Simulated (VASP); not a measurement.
Crystal: CaNi2.

```
Ni Ca
1.0
     0.00000    3.56266    3.56266
     3.56266    0.00000    3.56266
     3.56266    3.56266    0.00000
Ni Ca
4 2
Direct
  0.12500 0.12500 0.62500
  0.12500 0.62500 0.12500
  0.62500 0.12500 0.12500
  0.12500 0.12500 0.12500
  0.75000 0.75000 0.75000
  0.50000 0.50000 0.50000
```

The cell is a database's computed one.

```yaml
Program: VASP 6.6.1
Task: relaxation of cell and atoms
Functional: PBEsol
Dispersion: D3
Potentials_or_basis: VASP PAW PBE potentials, release 64 (Ni, Ca_sv)
Cutoff: 600 eV
k_mesh: 7 × 7 × 7
Occupations: fermi-dirac, width 0.05 eV
Spin: collinear spin, ferromagnetic start
Starting_moments: "[1.0, 1.0, 1.0, 1.0, 0.0, 0.0] μB"
```

At the start: pressure -6.3 GPa; volume 15.07 Å³/atom.

**Question.** How do energy, volume and symmetry change on relaxing?

**Answer.** Over 3 steps the energy falls by 19.7 meV/atom and the volume is 14.13 Å³/atom (-6.2 %); space group Fd-3m (No. 227, to 0.05 Å); moment 0.00 μB per cell.

The path:
```
step  energy change (eV)  largest force (eV/Å)  pressure (GPa)  volume (Å³)
   1              0.0000                0.0000           -6.32        90.44
   2             -0.1020                0.0000            2.82        82.87
   3             -0.1184                0.0000           -0.02        84.80
```

Final structure:
```
CELL_PARAMETERS angstrom
0.00000 3.48705 3.48705
3.48705 0.00000 3.48705
3.48705 3.48705 0.00000
ATOMIC_POSITIONS crystal
Ni 0.12500 0.12500 0.62500
Ni 0.12500 0.62500 0.12500
Ni 0.62500 0.12500 0.12500
Ni 0.12500 0.12500 0.12500
Ca 0.75000 0.75000 0.75000
Ca 0.50000 0.50000 0.50000
```

Caveat: the PAW data sets were made with another functional, which shifts forces and pressure a little; pairwise dispersion overbinds metals, which lowers pressure and volume.

Timing: the PBEsol+D3 cell relaxation behind this (6 atoms in its input) took 6.7 min of wall time on one MPI rank of Intel Xeon 6975P-C (Granite Rapids). Launch command: `mpirun -np 1 vasp_std > vasp.out`. The host was shared, so the time is rough.
